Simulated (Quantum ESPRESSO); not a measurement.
# CdO (P6_3mc) in Quantum ESPRESSO: notebook

One crystal, CdO, is run at these levels: LDA; tasks: single point, equation of state.

All numbers are computed with Quantum ESPRESSO 7.5; they aren't measurements. Logs are shortened: lines on timing, memory, paths and dates and some standing lists are left out, and cuts for length are marked.

## 1. The structure

It takes space group P6_3mc (No. 186, hexagonal). The conventional cell has a = 3.644 Å, b = 3.644 Å, c = 5.728 Å, α = 90.00°, β = 90.00°, γ = 120.00°. Cd (site symmetry 3m) is surrounded by 4 O at 2.20 to 2.22 Å. Around O (site symmetry 3m) lie 4 Cd at 2.20 to 2.22 Å.

Measurements of this composition are mostly on another form, of space group No. 225.

## 2. Single point, LDA, 15.48 Å³/atom

Input file pw.in:

```
&CONTROL
  calculation = 'scf'
  prefix = 'pwscf'
  outdir = './tmp'
  pseudo_dir = './pseudo'
  tstress = .true.
  disk_io = 'nowf'
/
&SYSTEM
  ibrav = 0
  nat = 4
  ntyp = 2
  ecutwfc = 45
  ecutrho = 360
  nbnd = 26
  occupations = 'smearing'
  smearing = 'fd'
  degauss = 0.00367493
/
&ELECTRONS
  conv_thr = 8d-10
  electron_maxstep = 120
  mixing_beta = 0.5
/
ATOMIC_SPECIES
Cd   112.4140 cd_lda_v1.uspp.F.UPF
O     15.9990 o_lda_v1.2.uspp.F.UPF
CELL_PARAMETERS angstrom
   3.5695085438    0.0000000000    0.0000000000
  -1.7847542720    3.0912850780    0.0000000000
   0.0000000000    0.0000000000    5.6115532540
ATOMIC_POSITIONS crystal
Cd     0.3333333333    0.6666666667    0.9986615200
Cd     0.6666666667    0.3333333333    0.4986615200
O      0.3333333333    0.6666666667    0.3862384800
O      0.6666666667    0.3333333333    0.8862384800
K_POINTS automatic
8 8 5 0 0 0
```

Potentials or basis: GBRV 1.5 LDA.

The run is started by

```sh
OMP_NUM_THREADS=1 mpirun -n 2 pw.x -nk 2 -in pw.in > pw.out
```

pw.out:

```text
This program is part of the open-source Quantum ESPRESSO suite
     for quantum simulation of materials; please cite
[... 6 lines left out ...]
     using ibrav=0 with symmetry is DISCOURAGED, use correct ibrav instead

     K-points division:     npool     =       2
     Subspace diagonalization in iterative solution of the eigenvalue problem:
     a serial algorithm will be used

     G-vector sticks info
     --------------------
     sticks:   dense  smooth     PW     G-vecs:    dense   smooth      PW
     Sum        1135     559    163                48191    17067    2779

     Using Slab Decomposition

     bravais-lattice index     =            0
     lattice parameter (alat)  =       6.7454  a.u.
     unit-cell volume          =     417.8565 (a.u.)^3
     number of atoms/cell      =            4
     number of atomic types    =            2
     number of electrons       =        36.00
     number of Kohn-Sham states=           26
     kinetic-energy cutoff     =      45.0000  Ry
     charge density cutoff     =     360.0000  Ry
     scf convergence threshold =      8.0E-10
     mixing beta               =       0.5000
     number of iterations used =            8  plain     mixing
     Exchange-correlation= SLA  PZ   NOGX NOGC
                           (   1   1   0   0   0   0   0)

     celldm(1)=   6.745394  celldm(2)=   0.000000  celldm(3)=   0.000000
     celldm(4)=   0.000000  celldm(5)=   0.000000  celldm(6)=   0.000000

     crystal axes: (cart. coord. in units of alat)
               a(1) = (   1.000000   0.000000   0.000000 )
               a(2) = (  -0.500000   0.866025   0.000000 )
               a(3) = (   0.000000   0.000000   1.572080 )

     reciprocal axes: (cart. coord. in units 2 pi/alat)
               b(1) = (  1.000000  0.577350 -0.000000 )
               b(2) = (  0.000000  1.154701  0.000000 )
               b(3) = (  0.000000 -0.000000  0.636100 )

     PseudoPot. # 1 for Cd read from file:
     cd_lda_v1.uspp.F.UPF
     Pseudo is Ultrasoft + core correction, Zval = 12.0
     Generated by new atomic code, or converted to UPF format
     Using radial grid of  889 points,  6 beta functions with:
                l(1) =   0
                l(2) =   0
                l(3) =   1
                l(4) =   1
                l(5) =   2
                l(6) =   2
     Q(r) pseudized with  6 coefficients,  rinner =    1.000   1.000   1.000
                                                       1.000   1.000

     PseudoPot. # 2 for O  read from file:
     o_lda_v1.2.uspp.F.UPF
     Pseudo is Ultrasoft + core correction, Zval =  6.0
     Generated by new atomic code, or converted to UPF format
     Using radial grid of  737 points,  5 beta functions with:
                l(1) =   0
                l(2) =   0
                l(3) =   1
                l(4) =   1
                l(5) =   2
     Q(r) pseudized with  8 coefficients,  rinner =    0.900   0.900   0.900
                                                       0.900   0.900

     atomic species   valence    mass     pseudopotential
     Cd               12.00   112.41400     Cd( 1.00)
     O                 6.00    15.99900     O ( 1.00)

     12 Sym. Ops. (no inversion) found ( 6 have fractional translation)

   Cartesian axes

     site n.     atom                  positions (alat units)
         1        Cd     tau(   1) = (  -0.0000000   0.5773503   1.5699759  )
         2        Cd     tau(   2) = (   0.5000000   0.2886751   0.7839358  )
         3        O      tau(   3) = (  -0.0000000   0.5773503   0.6071978  )
         4        O      tau(   4) = (   0.5000000   0.2886751   1.3932379  )

     number of k points=    30  Fermi-Dirac smearing, width (Ry)=  0.0037
                       cart. coord. in units 2pi/alat
        k(    1) = (   0.0000000   0.0000000   0.0000000), wk =   0.0062500
        k(    2) = (   0.0000000   0.0000000   0.1272200), wk =   0.0125000
        k(    3) = (   0.0000000   0.0000000   0.2544400), wk =   0.0125000
        k(    4) = (   0.0000000   0.1443376   0.0000000), wk =   0.0375000
        k(    5) = (   0.0000000   0.1443376   0.1272200), wk =   0.0750000
        k(    6) = (   0.0000000   0.1443376   0.2544400), wk =   0.0750000
[... 22 lines left out ...]
        k(   29) = (   0.2500000   0.5773503   0.1272200), wk =   0.0750000
        k(   30) = (   0.2500000   0.5773503   0.2544400), wk =   0.0750000

     Dense  grid:    48191 G-vectors     FFT dimensions: (  45,  45,  72)

     Smooth grid:    17067 G-vectors     FFT dimensions: (  30,  30,  48)

     Initial potential from superposition of free atoms

     starting charge      34.9999, renormalised to      36.0000

     negative rho (up, down):  4.099E-02 0.000E+00
     Starting wfcs are   26 randomized atomic wfcs

     Self-consistent Calculation

     iteration #  1     ecut=    45.00 Ry     beta= 0.50
     Davidson diagonalization with overlap
     ethr =  1.00E-02,  avg # of iterations =  4.2

     negative rho (up, down):  3.995E-02 0.000E+00
[... 76 lines left out ...]
     iteration # 10     ecut=    45.00 Ry     beta= 0.50
     Davidson diagonalization with overlap
     ethr =  5.16E-12,  avg # of iterations =  2.5

     negative rho (up, down):  4.111E-02 0.000E+00

     End of self-consistent calculation

          k = 0.0000 0.0000 0.0000 (  2129 PWs)   bands (ev):

    -9.7298  -9.3587   0.0672   0.0672   0.1790   0.2548   0.2548   1.0112
     1.0112   1.3160   1.3160   1.4659   2.8470   6.5364   6.5364   6.8781
     7.1221   7.2742   7.2742  11.2374  13.8953  19.0307  19.0307  19.8281
    19.8281  20.3236
[... 73 lines left out ...]
    -9.3747  -9.3217   0.1480   0.2479   0.4774   0.6262   0.7340   0.7572
     1.2108   1.2717   1.2993   1.4767   3.7123   3.9533   5.7083   5.8048
     6.1632   6.3043  11.1306  11.9884  14.3634  14.7278  17.0893  18.0949
    19.1397  19.3329

          k = 0.0000-0.5774 0.0000 (  2128 PWs)   bands (ev):

    -9.3831  -9.2702   0.1607   0.3404   0.6519   0.7649   0.9033   1.0433
     1.2400   1.3621   1.3756   1.5189   3.2875   3.8047   4.6815   5.1440
     6.1546   6.3907  11.6326  12.8814  14.3099  14.5154  16.3782  17.6062
    19.1963  19.6300

          k = 0.0000-0.5774 0.1272 (  2138 PWs)   bands (ev):

    -9.3685  -9.2770   0.1401   0.3896   0.4824   0.7828   0.8503   1.0740
     1.2450   1.3448   1.3694   1.5181   3.2479   3.6965   5.0622   5.2815
     6.2609   6.2860  11.6177  12.7466  14.1462  14.3328  16.5172  18.1348
    19.1823  19.5087

          k = 0.0000-0.5774 0.2544 (  2132 PWs)   bands (ev):

    -9.3340  -9.2989   0.1357   0.2476   0.5249   0.7035   0.8523   0.9759
     1.2614   1.2942   1.4427   1.4998   3.3038   3.4837   5.6187   5.7741
     6.0000   6.2505  11.7901  12.3027  13.9629  14.0207  17.1274  18.1443
    19.1886  19.3000
[... 101 lines left out ...]
    -9.3029  -9.2884   0.3210   0.3970   0.4449   0.6797   0.9199   0.9309
     1.1360   1.1457   1.7173   1.7433   3.4836   3.5762   4.6254   5.1555
     6.0214   6.1983  13.1308  13.5212  14.1764  14.2611  15.0062  15.5356
    20.0590  20.7271

     the Fermi energy is     7.3365 ev

!    total energy              =    -293.60424330 Ry
     estimated scf accuracy    <          3.6E-11 Ry
     smearing contrib. (-TS)   =      -0.00008229 Ry
     internal energy E=F+TS    =    -293.60416102 Ry

     The total energy is F=E-TS. E is the sum of the following terms:
     one-electron contribution =     -67.66776220 Ry
     hartree contribution      =      65.93282565 Ry
     xc contribution           =     -92.41107056 Ry
     ewald contribution        =    -199.45815390 Ry

     convergence has been achieved in  10 iterations

     Computing stress (Cartesian axis) and pressure

     negative rho (up, down):  4.111E-02 0.000E+00
          total   stress  (Ry/bohr**3)                   (kbar)     P=       12.80
   0.00009308   0.00000000   0.00000000           13.69        0.00        0.00
   0.00000000   0.00009308   0.00000000            0.00       13.69        0.00
   0.00000000   0.00000000   0.00007479            0.00        0.00       11.00

=------------------------------------------------------------------------------=
   JOB DONE.
=------------------------------------------------------------------------------=
```

Run time: 20 s. Hardware: 2 MPI ranks of Arm Neoverse V1, shared host; peak memory 0.3 GiB.

What came out:

| Property | Result |
| --- | --- |
| Free energy | -3994.6892 eV |
| Pressure | 1.3 GPa |
| Band gap on the k mesh | none (metal or under the smearing width) |

## 3. Single point, LDA, 15.81 Å³/atom

Edit pw.in of step 2 so:

```diff
@@ -28,5 +28,5 @@
 CELL_PARAMETERS angstrom
-   3.5695085438    0.0000000000    0.0000000000
-  -1.7847542720    3.0912850780    0.0000000000
-   0.0000000000    0.0000000000    5.6115532540
+   3.5946467562    0.0000000000    0.0000000000
+  -1.7973233781    3.1130554085    0.0000000000
+   0.0000000000    0.0000000000    5.6510725367
 ATOMIC_POSITIONS crystal
```

Potentials or basis: GBRV 1.5 LDA.

The run is started by

```sh
OMP_NUM_THREADS=1 mpirun -n 2 pw.x -nk 2 -in pw.in > pw.out
```

Run time: 18 s. Hardware: 2 MPI ranks of Arm Neoverse V1, shared host; peak memory 0.3 GiB.

It converged, with:

- Free energy: -3994.6903 eV
- Pressure: -1.2 GPa
- Band gap on the k mesh: none (metal or under the smearing width)

## 4. Single point, LDA, 16.14 Å³/atom

Edit pw.in of step 3 so:

```diff
@@ -28,5 +28,5 @@
 CELL_PARAMETERS angstrom
-   3.5946467562    0.0000000000    0.0000000000
-  -1.7973233781    3.1130554085    0.0000000000
-   0.0000000000    0.0000000000    5.6510725367
+   3.6194382069    0.0000000000    0.0000000000
+  -1.8097191035    3.1345254346    0.0000000000
+   0.0000000000    0.0000000000    5.6900466824
 ATOMIC_POSITIONS crystal
```

The run is started by

```sh
OMP_NUM_THREADS=1 mpirun -n 2 pw.x -nk 2 -in pw.in > pw.out
```

Run time: 19 s. Hardware: 2 MPI ranks of Arm Neoverse V1, shared host; peak memory 0.3 GiB.

It converged, with:

```
Free energy            : -3994.6720 eV
Pressure               : -3.4 GPa
Band gap on the k mesh : none (metal or under the smearing width)
```

## 5. Single point, LDA, 16.47 Å³/atom

Edit pw.in of step 4 so:

```diff
@@ -28,5 +28,5 @@
 CELL_PARAMETERS angstrom
-   3.6194382069    0.0000000000    0.0000000000
-  -1.8097191035    3.1345254346    0.0000000000
-   0.0000000000    0.0000000000    5.6900466824
+   3.6438946123    0.0000000000    0.0000000000
+  -1.8219473062    3.1557053030    0.0000000000
+   0.0000000000    0.0000000000    5.7284941100
 ATOMIC_POSITIONS crystal
```

The run is started by

```sh
OMP_NUM_THREADS=1 mpirun -n 2 pw.x -nk 2 -in pw.in > pw.out
```

Run time: 21 s. Hardware: 2 MPI ranks of Arm Neoverse V1, shared host; peak memory 0.32 GiB.

The run converged. Its results:

| Item | Value |
| --- | --- |
| Free energy | -3994.6366 eV |
| Pressure | -5.4 GPa |
| Band gap on the k mesh | none (metal or under the smearing width) |

## 6. Single point, LDA, 16.80 Å³/atom

Edit pw.in of step 5 so:

```diff
@@ -28,5 +28,5 @@
 CELL_PARAMETERS angstrom
-   3.6438946123    0.0000000000    0.0000000000
-  -1.8219473062    3.1557053030    0.0000000000
-   0.0000000000    0.0000000000    5.7284941100
+   3.6680270680    0.0000000000    0.0000000000
+  -1.8340135340    3.1766046227    0.0000000000
+   0.0000000000    0.0000000000    5.7664322627
 ATOMIC_POSITIONS crystal
```

Potentials or basis: GBRV 1.5 LDA.

The run is started by

```sh
OMP_NUM_THREADS=1 mpirun -n 2 pw.x -nk 2 -in pw.in > pw.out
```

Run time: 20 s. Hardware: 2 MPI ranks of Arm Neoverse V1, shared host; peak memory 0.32 GiB.

The run converged. Its results:

| Item | Value |
| --- | --- |
| Free energy | -3994.5860 eV |
| Pressure | -7.1 GPa |
| Band gap on the k mesh | none (metal or under the smearing width) |

## 7. Single point, LDA, 17.13 Å³/atom

Edit pw.in of step 6 so:

```diff
@@ -28,5 +28,5 @@
 CELL_PARAMETERS angstrom
-   3.6680270680    0.0000000000    0.0000000000
-  -1.8340135340    3.1766046227    0.0000000000
-   0.0000000000    0.0000000000    5.7664322627
+   3.6918460930    0.0000000000    0.0000000000
+  -1.8459230465    3.1972325034    0.0000000000
+   0.0000000000    0.0000000000    5.8038776773
 ATOMIC_POSITIONS crystal
```

The run is started by

```sh
OMP_NUM_THREADS=1 mpirun -n 2 pw.x -nk 2 -in pw.in > pw.out
```

Wall time 20 s (2 MPI ranks of Arm Neoverse V1, shared host); peak memory 0.32 GiB.

It converged, with:

| Quantity | Value |
| --- | --- |
| Free energy | -3994.5218 eV |
| Pressure | -8.7 GPa |
| Band gap on the k mesh | none (metal or under the smearing width) |

## 8. Single point, LDA, 17.46 Å³/atom

Edit pw.in of step 7 so:

```diff
@@ -28,5 +28,5 @@
 CELL_PARAMETERS angstrom
-   3.6918460930    0.0000000000    0.0000000000
-  -1.8459230465    3.1972325034    0.0000000000
-   0.0000000000    0.0000000000    5.8038776773
+   3.7153616703    0.0000000000    0.0000000000
+  -1.8576808352    3.2175975907    0.0000000000
+   0.0000000000    0.0000000000    5.8408460477
 ATOMIC_POSITIONS crystal
```

The run is started by

```sh
OMP_NUM_THREADS=1 mpirun -n 2 pw.x -nk 2 -in pw.in > pw.out
```

Run time: 20 s. Hardware: 2 MPI ranks of Arm Neoverse V1, shared host; peak memory 0.32 GiB.

The run converged. Its results:

```
Free energy            : -3994.4457 eV
Pressure               : -10.0 GPa
Band gap on the k mesh : none (metal or under the smearing width)
```

## 9. Equation of state, LDA

Potentials or basis: GBRV 1.5 LDA.

No new run: the results of the series are fitted here.

Results:

* Equilibrium volume: 15.66 Å³/atom
* Bulk modulus at fixed shape and positions: 118 GPa
* Pressure derivative of the bulk modulus: 4.7

Energy against volume, from the lowest point:
| volume (Å³/atom) | energy (meV/atom) |
| --- | --- |
| 15.480 | 0.26 |
| 15.809 | 0.00 |
| 16.139 | 4.58 |
| 16.468 | 13.43 |
| 16.797 | 26.08 |
| 17.127 | 42.11 |
| 17.456 | 61.14 |

Caveat: the cell was scaled at fixed shape and fractional positions, which overstates the stiffness of a crystal with free parameters, most of all of layers and chains.
